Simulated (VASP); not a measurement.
The system is CsI.

```
Cs I
1.0
     0.00000    3.90508    3.90508
     3.90508    0.00000    3.90508
     3.90508    3.90508    0.00000
Cs I
1 1
Direct
  0.00000 0.00000 0.00000
  0.50000 0.50000 0.50000
```

The cell comes from a database or a generator and needn't be the stable form of this composition.

| Property | Result |
| --- | --- |
| Program | VASP 6.6.1 |
| Task | relaxation of cell and atoms |
| Functional | PBE |
| Dispersion | D3(BJ) |
| Potentials or basis | VASP PAW PBE potentials, release 64 (Cs_sv, I) |
| Cutoff | 600 eV |
| k mesh | 6 × 6 × 6 |
| Occupations | gaussian, width 0.02 eV |
| Spin | no spin polarisation |

At the start: pressure -0.3 GPa; volume 59.55 Å³/atom.

Problem. Where does the relaxation end?

Solution. Over 4 steps the energy falls by 2.6 meV/atom and the volume is 57.27 Å³/atom (-3.8 %); space group Fm-3m (No. 225, to 0.05 Å).

The path:
```
step  energy change (eV)  largest force (eV/Å)  pressure (GPa)  volume (Å³)
   1              0.0000                0.0000           -0.34       119.10
   2             -0.0037                0.0000           -0.19       116.92
   3             -0.0051                0.0000           -0.03       114.94
   4             -0.0051                0.0000           -0.02       114.53
```

Final structure:
```xyz
2
Lattice="0.0000 3.8545 3.8545 3.8545 0.0000 3.8545 3.8545 3.8545 0.0000" Properties=species:S:1:pos:R:3 pbc="T T T"
Cs    3.8545    0.0000    3.8545
I     3.8545    3.8545    3.8545
```

Run time: the PBE+D3(BJ) cell relaxation behind this (2 atoms in its input) took 2.1 min (wall time) on one MPI rank of AMD EPYC 7R43 (Zen 3). Launch command: `mpirun -np 1 vasp_std > vasp.out`. The host was shared with other jobs.
